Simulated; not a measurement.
# AlCr2B2 (Cmmm): reference runs

How does AlCr2B2 come out in PBE? The cell is run as given and disturbed.

Everything below comes from runs of the program. Logs are shortened: lines on timing, memory, paths and dates and some standing lists are left out, and cuts for length are marked.

### 1 The crystal as given

Symmetry: Cmmm, No. 65, orthorhombic system. The conventional cell has a = 2.908 Å, b = 10.985 Å, c = 2.909 Å, α = 90.00°, β = 90.00°, γ = 90.00°. Around Cr (site symmetry m2m) lie 6 B at 2.15 to 2.17 Å. Around Al (site symmetry mmm) lie 2 B at 2.25 Å. B (site symmetry m2m) is surrounded by 2 B at 1.76 Å.

The cell comes from a database or a generator and needn't be the stable form of this composition.

### 2 Single point, PBE, collinear spin, ferromagnetic start

input.yaml

```yaml
crystal:
  lattice:
    - [1.4541774837, -5.4927024331, 0.0]
    - [1.4541774837, 5.4927024331, 0.0]
    - [0.0, 0.0, 2.90931293]
  atoms:
    - { symbol: Cr, position: [0.35186005, 0.64813995, 0.5], spin: 3.0 }
    - { symbol: Cr, position: [0.64813995, 0.35186005, 0.5], spin: 3.0 }
    - { symbol: Al, position: [0.0, 0.0, 0.0] }
    - { symbol: B, position: [0.20505313, 0.79494687, 0.0] }
    - { symbol: B, position: [0.79494687, 0.20505313, 0.0] }
hamiltonian:
  xc: pbe
  pseudopotentials: { kind: paw }
magnetization:
  spin_polarized: true
kpoints:
  mp_grid: { grid: [9, 9, 9] }
scf:
  occupations: { method: fermi_dirac, width: 0.05 }
output:
  forces: true
  stress: true
  eigenvalues: true
```

Potentials or basis: built-in PAW.

The run is started by

```
dft run input.yaml --threads 2 --pin off --max-ram 5632MiB --backend cpu --events-out ev --progress --plain --runs-dir out
```

The program printed:

```text
Warning: RAYON_NUM_THREADS=2 ignored (pool sized by the plan → 2); use --threads N
Engine: dft, x86_64-unknown-linux-gnu
Pseudopotentials: kind: paw
Pseudopotential: Cr, paw, valence charge 14, recommended cutoff 420 eV (normal), Cr.paw
Pseudopotential: Al, paw, valence charge 3, recommended cutoff 420 eV (normal), Al.paw
Pseudopotential: B, paw, valence charge 3, recommended cutoff 420 eV (normal), B.paw
Functional definition: PBE
  parameter kappa = 0.804
  parameter beta = 0.06672455060314922
  exchange = pbe_x(kappa = kappa, mu = beta*pi^2/3)
  correlation = pbe_c(beta = beta)
Crystal: 5 atoms, lattice volume = 46.475 Å³
Basis set: ecut = 420 eV, 899 PW (Γ), exchange–correlation on 80×80×40 points (8 copies of the dense FFT grid, shifted against one another)
Bands: 27, of which v1, the nominal top of the filled ones, is band 19 counted from 1 (18 counted from 0)
Symmetry: 8 space group operations
Space group: Cmmm (ITA 65), of the structure as read, at distance tolerance 3.6e-5 Å
Magnetic group: BNS 65.481 (UNI 579), of the structure as read, at distance tolerance 3.6e-5 Å
k-points: 125 of 729
Non-local potential: Cr, projectors of the file, l = 0: 3, l = 1: 2, l = 2: 3, l = 3: 1
Non-local potential: Al, projectors of the file, l = 0: 2, l = 1: 2, l = 2: 1
Non-local potential: B, projectors of the file, l = 0: 2, l = 1: 2, l = 2: 1
PAW form: soft (Blöchl's): semilocal exchange-correlation on the pseudo side does not see the compensation charge
PAW one-centre angular grid: Cr, 590 points (default); XC on 64 Gauss nodes
PAW one-centre angular grid: Al, 110 points (default); XC on 64 Gauss nodes
PAW one-centre angular grid: B, 110 points (default); XC on 64 Gauss nodes
Initial density: superposition of atomic densities (chi_scale 0.1, normalization cell)
Starting moments: Σ|m| = 6 μB on 2 of 5 sites
Initial wavefunctions: pseudopotential atomic-orbital guess
Functional: x = pbe(κ = 0.804, μ = 0.2195149727645171), c = pbe(β = 0.06672455060314922)
SCF iter   1: F=—  HF=-7618.545948 eV  |F-HF|=—  |Δ(HF+E_count)|=         —  Δρ=2.63e-1 (↑2.63e-1 ↓7.56e-2)  dr2=3.52e1  dr2_m=9.31e0  M=0.573 μB ∫|m|=0.884 μB  β_m=0.30  ethr=3.10e-3  ⟨swp⟩=6.3  Hψ=28554  notcnv=0
Mixer restart at iter 1: flushing history
preconditioner: auto → Kerker (q_TF=auto, 2.627 Å⁻¹)  [metal: Δε(μ)=0.013 eV  Ē_g=9.068 eV  σ=0.050 eV  W_gap=0.06  n_scr=14 (ndim 8)  ℏωp=25.0 eV  f_vac=0.000  D(μ)=2.19/eV (n_scr^D=18)]
spin=Collinear: Kerker preconditioning applied to the charge; magnetization (m = ρ↑ − ρ↓) channel mixes plain (no charge-response kernel on spin).
SCF iter   2: F=—  HF=-7610.182447 eV  |F-HF|=—  |Δ(HF+E_count)|=    8.36e0  Δρ=1.49e-1 (↑1.49e-1 ↓7.31e-2)  dr2=8.58e0  dr2_m=4.63e0  M=0.537 μB ∫|m|=0.781 μB  β_m=0.47  ethr=3.10e-3  ⟨swp⟩=3.1  Hψ=16607  notcnv=0  defer=497
SCF iter   3: F=—  HF=-7606.899978 eV  |F-HF|=—  |Δ(HF+E_count)|=    3.28e0  Δρ=4.56e-2 (↑3.52e-2 ↓4.56e-2)  dr2=5.35e-1  dr2_m=6.19e-1  M=0.353 μB ∫|m|=0.513 μB  β_m=0.67  ethr=3.10e-3  ⟨swp⟩=2.8  Hψ=13678  notcnv=0  defer=437
SCF iter   4: F=—  HF=-7607.176708 eV  |F-HF|=—  |Δ(HF+E_count)|=   2.77e-1  Δρ=9.92e-3 (↑3.70e-3 ↓9.92e-3)  dr2=1.21e-1  dr2_m=9.77e-3  M=0.148 μB ∫|m|=0.215 μB  β_m=0.84  ethr=1.45e-3  ⟨swp⟩=3.0  Hψ=14241  notcnv=0  defer=418
SCF iter   5: F=—  HF=-7607.144180 eV  |F-HF|=—  |Δ(HF+E_count)|=   3.25e-2  Δρ=1.80e-3 (↑1.80e-3 ↓1.23e-3)  dr2=3.91e-3  dr2_m=5.91e-4  M=0.047 μB ∫|m|=0.061 μB  β_m=0.92  ethr=3.26e-4  ⟨swp⟩=2.1  Hψ=10966  notcnv=0  defer=418
SCF iter   6: F=—  HF=-7607.153762 eV  |F-HF|=—  |Δ(HF+E_count)|=   9.58e-3  Δρ=3.59e-3 (↑3.59e-3 ↓2.18e-3)  dr2=1.32e-2  dr2_m=2.77e-4  M=0.026 μB ∫|m|=0.035 μB  β_m=0.92  ethr=1.06e-5  ⟨swp⟩=2.0  Hψ=14232  notcnv=0  defer=427
SCF iter   7: F=—  HF=-7607.154440 eV  |F-HF|=—  |Δ(HF+E_count)|=   6.78e-4  Δρ=6.96e-4 (↑4.93e-4 ↓6.96e-4)  dr2=5.16e-5  dr2_m=1.42e-4  M=0.018 μB ∫|m|=0.025 μB  β_m=0.96  ethr=1.06e-5  ⟨swp⟩=2.0  Hψ=12615  notcnv=0  defer=428
SCF iter   8: F=—  HF=-7607.154434 eV  |F-HF|=—  |Δ(HF+E_count)|=   5.39e-6  Δρ=3.65e-4 (↑3.65e-4 ↓1.16e-4)  dr2=6.30e-5  dr2_m=2.09e-5  M=0.007 μB ∫|m|=0.010 μB  β_m=0.98  ethr=1.39e-7  ⟨swp⟩=2.1  Hψ=11341  notcnv=0  defer=416
SCF iter   9: F=—  HF=-7607.154458 eV  |F-HF|=—  |Δ(HF+E_count)|=   2.41e-5  Δρ=7.63e-5 (↑7.63e-5 ↓4.11e-5)  dr2=1.40e-6  dr2_m=1.30e-6  M=0.002 μB ∫|m|=0.002 μB  β_m=0.99  ethr=1.39e-7  ⟨swp⟩=2.3  Hψ=9437  notcnv=0  defer=419
SCF iter  10: F=—  HF=-7607.154458 eV  |F-HF|=—  |Δ(HF+E_count)|=   1.78e-7  Δρ=2.19e-5 (↑9.49e-6 ↓2.19e-5)  dr2=4.90e-7  dr2_m=2.13e-8  M=0.000 μB ∫|m|=0.000 μB  β_m=0.99  ethr=3.79e-9  ⟨swp⟩=2.6  Hψ=10967  notcnv=0  defer=420
SCF iter  11: F=—  HF=-7607.154458 eV  |F-HF|=—  |Δ(HF+E_count)|=   9.90e-9  Δρ=2.98e-6 (↑2.98e-6 ↓2.51e-6)  dr2=3.37e-9  dr2_m=2.25e-9  M=0.000 μB ∫|m|=0.000 μB  β_m=0.99  ethr=1.32e-9  ⟨swp⟩=2.2  Hψ=8614  notcnv=0  defer=419
SCF iter  12: F=—  HF=-7607.154458 eV  |F-HF|=—  |Δ(HF+E_count)|=   1.96e-9  Δρ=1.18e-6 (↑1.18e-6 ↓5.50e-7)  dr2=1.51e-9  dr2_m=6.91e-11  M=0.000 μB ∫|m|=0.000 μB  β_m=0.99  ethr=9.10e-12  ⟨swp⟩=2.0  Hψ=10829  notcnv=0  defer=419
SCF iter  13: F=-7607.154458 eV  HF=-7607.154458 eV  |F-HF|=1.82e-11  |Δ(HF+E_count)|=  1.93e-10  Δρ=1.03e-7 (↑1.03e-7 ↓9.76e-8)  dr2=1.85e-11  dr2_m=1.13e-13  M=0.000 μB ∫|m|=0.000 μB  ethr=4.09e-12  ⟨swp⟩=7.1  Hψ=25875  notcnv=0
SCF 1 converged in 13 iterations: F = -7607.154458 eV  dr2 = 1.85e-11
WARN: the starting moments were not kept: the SCF closed with an absolute magnetisation of 1.1e-6 μB, where they sum to 6 μB in size (2 sites). That is at most 0.1 of that sum. Measured as dr2_m measures the in/out step, that magnetisation stands 6.6e-13 eV from none, at or under the dr2_threshold of 1.0e-7 eV: it is no larger than a step whose dr2_m would equal this threshold. The system may hold no moment; this SCF shows only that its start led to no more than that. To try another start: raise the starting moments (crystal.atoms[].spin, magnetization.per_species, magnetization.initial_magnetization, or on a non-collinear deck that types none of these the spinor_matrix: blocks that start its atoms; where the total moment is fixed, keep their sum and leave initial_magnetization as it is; typed ones take the place of any that the run laid by itself, positive ones on a crystal's lanthanoids without a Hubbard term where scf.initial_density.shell_occupations: [] is typed) or, if the notice of its spin-set hold's release reads "site moments contracting" or "site moments show no strong build", lengthen the hold (scf.mixing.spin_hold: { on: { confirm: 4 } }). Each may lead to a state that holds a moment. A second SCF, from the converged charge density, with the starting moments and any scf.initial_density.shell_occupations laid on it anew, would have followed, and was not run: the deck does not ask for one (magnetization.retry_lost_moments is false, the default). To let it run, set magnetization.retry_lost_moments: true and run the deck again, where that key's refused combinations let it; where memory then withholds it, that run's warning says so.
SCF converged after 13 iterations
Magnetization: 0.0000 μB (18.5000 up, 18.5000 down)
Absolute magnetization: 0.0000 μB (∫|ρ↑−ρ↓|, with the PAW one-centre terms)
Spin contamination: 0.0000 ħ² per cell (⟨S²⟩ above its minimum at these occupations)
Per-site moments (μB) at R_I (Å): [(4.6840658423140897e-7, 0.8867839131021351), (4.6840658424512243e-7, 0.8867839131021351), (-1.3325394984700321e-9, 0.9291940565042608), (-2.227249749704603e-8, 0.7250884336461645), (-2.227249743979543e-8, 0.7250884336461645)]
Free energy (F): -7607.154458 eV
Harris-Foulkes:  -7607.154458 eV  (|F-HF|=1.82e-11)
Internal energy: -7607.134957 eV  (E = F + TS)
E sigma→0 (E₀):  -7607.144708 eV
Entropy (-TS):   -0.019501 eV (-3.900 meV/atom)
Fermi energy:    15.662601 eV
--- Per-component energies (eV) ---
  E_band       = -308.273280
  E_kinetic    = 820.056467
  E_local      = -3427.518304  (includes V_loc(G=0)·N_el)
  E_nonlocal   = 190.157546
  E_hartree    = 1534.317568
  E_xc         = -389.253952
  E_vxc        = -469.552008  (∫ρ·V_xc dr)
  E_paw        = -3015.996338  (= ΣΔE_a)
  E_vpaw       = -490.052870  (= ΣTr[D̂ρ^β])
  E_aug_tail   = 0.000637  (compensation charges beyond the density's cutoff)
  E_ewald      = -3318.898582
  E_smearing   = -0.019501  (= −TS)
  E_closure    = 0.000000  (closes the sum)
  Σ components = -7607.154458   (vs F -7607.154458, Δ=0.00e0)
--- Forces (eV/Å), atoms counted from 1 ---
  atom   1  Cr     0.00000000    -0.12760434     0.00000000
  atom   2  Cr     0.00000000     0.12760434     0.00000000
  atom   3  Al     0.00000000     0.00000000     0.00000000
  atom   4  B      0.00000000    -0.09959891     0.00000000
  atom   5  B      0.00000000     0.09959891     0.00000000
  max |Σ_I F_I| component: 0.00e0 eV/Å
--- Stress (GPa, compression-positive) ---
        4.218615       0.000000       0.000000
        0.000000       4.527190       0.000000
        0.000000       0.000000       4.961007
  P = ⅓ Tr σ = 4.5689 GPa (45.689 kbar)
--- Band table (eV; the first three rows and the last of 250) ---
  k-point 0 ↑: bands = ["-55.7826", "-55.7421", "-27.2618", "-27.1639", "-27.1209", "-27.1145", "-27.0401", "-27.0051", "2.5589", "7.3651", "7.9433", "12.4032", "12.6774", "13.0250", "13.0702", "13.2937", "15.9469", "16.2771", "16.2999", "16.3140", "16.6587", "17.0906", "18.0218", "20.7233", "21.6195", "21.8397", "22.9456"]
  k-point 1 ↑: bands = ["-55.7809", "-55.7405", "-27.2593", "-27.1833", "-27.1390", "-27.1123", "-27.0383", "-27.0035", "2.7442", "7.5782", "7.9793", "12.1241", "12.3086", "13.0501", "13.2136", "13.5905", "15.5721", "15.9726", "15.9884", "16.3374", "16.7857", "17.6469", "17.6959", "20.6041", "21.1073", "22.3325", "23.1622"]
  k-point 2 ↑: bands = ["-55.7767", "-55.7365", "-27.2538", "-27.2315", "-27.1845", "-27.1068", "-27.0339", "-26.9993", "3.2650", "8.0655", "8.1886", "11.1998", "12.0441", "13.0014", "13.2517", "14.0889", "15.2383", "15.3743", "15.4485", "16.4202", "16.8592", "17.0593", "18.6336", "20.2373", "20.2549", "21.8124", "23.5111"]
  k-point 124 ↓: bands = ["-55.7675", "-55.7302", "-27.3218", "-27.2721", "-27.2201", "-27.0981", "-27.0239", "-27.0119", "4.6905", "8.3206", "8.7113", "10.8344", "11.4928", "12.0386", "12.6606", "13.8026", "14.5873", "14.9758", "15.2234", "16.7551", "16.9600", "17.4488", "19.3503", "19.4954", "19.6912", "21.5501", "23.2136"]
```

It took 35 s on 2 threads of AMD EPYC (Zen 3), shared host; peak memory 0.57 GiB.

Results:

* Free energy: -7607.1545 eV
* Pressure: 4.6 GPa
* Largest force: 0.128 eV/Å
* Band gap on the k mesh: none (metal or under the smearing width)
* Net moment: 0.00 μB per cell
* Absolute moment: 0.00 μB per cell

Forces on the atoms (eV/Å):
```
Cr   0.000 -0.128  0.000
Cr   0.000  0.128  0.000
Al   0.000  0.000  0.000
B    0.000 -0.100  0.000
B    0.000  0.100  0.000
```

Levels at points of the mesh, in eV from the Fermi level:
Spin up:
```
           k point  band 15  band 16  band 17  band 18  band 19  band 20  band 21  band 22  band 23  band 24
(0.00, 0.00, 0.00)    -2.59    -2.37     0.28     0.61     0.64     0.65     1.00     1.43     2.36     5.06
```
Spin down:
```
           k point  band 16  band 17  band 18  band 19  band 20  band 21  band 22  band 23
(0.00, 0.00, 0.00)    -2.37     0.28     0.61     0.64     0.65     1.00     1.43     2.36
```

Caveat: the starting moments collapsed, and a magnetic state may lie lower; the starting moments weren't kept.

### 3 Single point, PBE, collinear spin, ferromagnetic start (atoms moved at random, drawn with an rms of 0.05 Å)

input.yaml

```yaml
crystal:
  lattice:
    - [1.4541774837, -5.4927024331, 0.0]
    - [1.4541774837, 5.4927024331, 0.0]
    - [0.0, 0.0, 2.90931293]
  atoms:
    - { symbol: Cr, position: [0.35054, 0.635706, 0.488037], spin: 3.0 }
    - { symbol: Cr, position: [0.653464, 0.357439, 0.493412], spin: 3.0 }
    - { symbol: Al, position: [0.001572, -0.001565, -0.010644] }
    - { symbol: B, position: [0.208536, 0.803047, 0.0128] }
    - { symbol: B, position: [0.76826, 0.187356, 0.002259] }
hamiltonian:
  xc: pbe
  pseudopotentials: { kind: paw }
magnetization:
  spin_polarized: true
kpoints:
  mp_grid: { grid: [9, 9, 9] }
scf:
  occupations: { method: fermi_dirac, width: 0.05 }
output:
  forces: true
  stress: true
  eigenvalues: true
```

Potentials or basis: built-in PAW.

The run is started by

```
dft run input.yaml --threads 2 --pin off --max-ram 5632MiB --backend cpu --events-out ev --progress --plain --runs-dir out
```

The program printed:

```text
Warning: RAYON_NUM_THREADS=2 ignored (pool sized by the plan → 2); use --threads N
Engine: dft, x86_64-unknown-linux-gnu
Pseudopotentials: kind: paw
Pseudopotential: Cr, paw, valence charge 14, recommended cutoff 420 eV (normal), Cr.paw
Pseudopotential: Al, paw, valence charge 3, recommended cutoff 420 eV (normal), Al.paw
Pseudopotential: B, paw, valence charge 3, recommended cutoff 420 eV (normal), B.paw
Functional definition: PBE
[... 69 lines left out ...]
--- Forces (eV/Å), atoms counted from 1 ---
  atom   1  Cr    -0.11823928     1.05981815     0.54870194
  atom   2  Cr    -0.22917048    -0.05103077     0.51742699
  atom   3  Al    -0.03427997     0.38527231     0.07244654
  atom   4  B     -0.96419919    -0.46288343    -0.72557938
  atom   5  B      1.34588783    -0.93119394    -0.41299796
  max |Σ_I F_I| component: 1.77e-5 eV/Å
--- Stress (GPa, compression-positive) ---
        5.297309      -2.256034      -0.150791
       -2.256034       3.303542      -0.135038
       -0.150791      -0.135038       4.777436
  P = ⅓ Tr σ = 4.4594 GPa (44.594 kbar)
--- Band table (eV; the first three rows and the last of 730) ---
  k-point 0 ↑: bands = ["-55.7933", "-55.7479", "-27.2619", "-27.1779", "-27.1241", "-27.1047", "-27.0525", "-27.0249", "2.5497", "7.4024", "7.9238", "12.3737", "12.6266", "13.0055", "13.1570", "13.2961", "15.9689", "16.1458", "16.2625", "16.3410", "16.8256", "17.1397", "17.9649", "20.7163", "21.6747", "21.8158", "22.7544"]
  k-point 1 ↑: bands = ["-55.7916", "-55.7463", "-27.2597", "-27.1969", "-27.1226", "-27.1220", "-27.0507", "-27.0233", "2.7341", "7.6132", "7.9683", "12.1086", "12.2994", "13.0855", "13.2019", "13.5772", "15.6167", "15.9343", "16.0420", "16.2189", "16.8965", "17.6123", "17.6906", "20.5732", "21.2421", "22.2059", "23.0904"]
  k-point 2 ↑: bands = ["-55.7874", "-55.7423", "-27.2588", "-27.2400", "-27.1679", "-27.1167", "-27.0463", "-27.0192", "3.2532", "8.0381", "8.2570", "11.1778", "12.0696", "13.0643", "13.2620", "13.9892", "15.2423", "15.3678", "15.5265", "16.2922", "16.9044", "17.0925", "18.5188", "20.1499", "20.4096", "21.8941", "23.3356"]
  k-point 364 ↓: bands = ["-55.7763", "-55.7416", "-27.2621", "-27.2245", "-27.1806", "-27.1153", "-27.1133", "-27.0575", "4.4082", "7.8585", "8.2598", "10.8484", "12.2236", "12.6136", "13.2153", "13.5851", "13.7715", "15.3570", "15.8517", "16.5084", "16.9121", "17.5893", "18.1177", "20.2987", "20.4951", "21.3403", "23.1810"]
```

Wall time 2.7 min (2 threads of AMD EPYC (Zen 3), shared host); peak memory 1.1 GiB.

What came out:

| Item | Value |
| --- | --- |
| Free energy | -7607.0105 eV |
| Pressure | 4.5 GPa |
| Largest force | 1.688 eV/Å |
| Band gap on the k mesh | none (metal or under the smearing width) |
| Net moment | 0.00 μB per cell |
| Absolute moment | 0.00 μB per cell |

Forces in eV/Å, atoms in the order of the input:
```
Cr  -0.118  1.060  0.549
Cr  -0.229 -0.051  0.517
Al  -0.034  0.385  0.072
B   -0.964 -0.463 -0.726
B    1.346 -0.931 -0.413
```

Caveat: the starting moments collapsed, and a magnetic state may lie lower; the starting moments weren't kept.
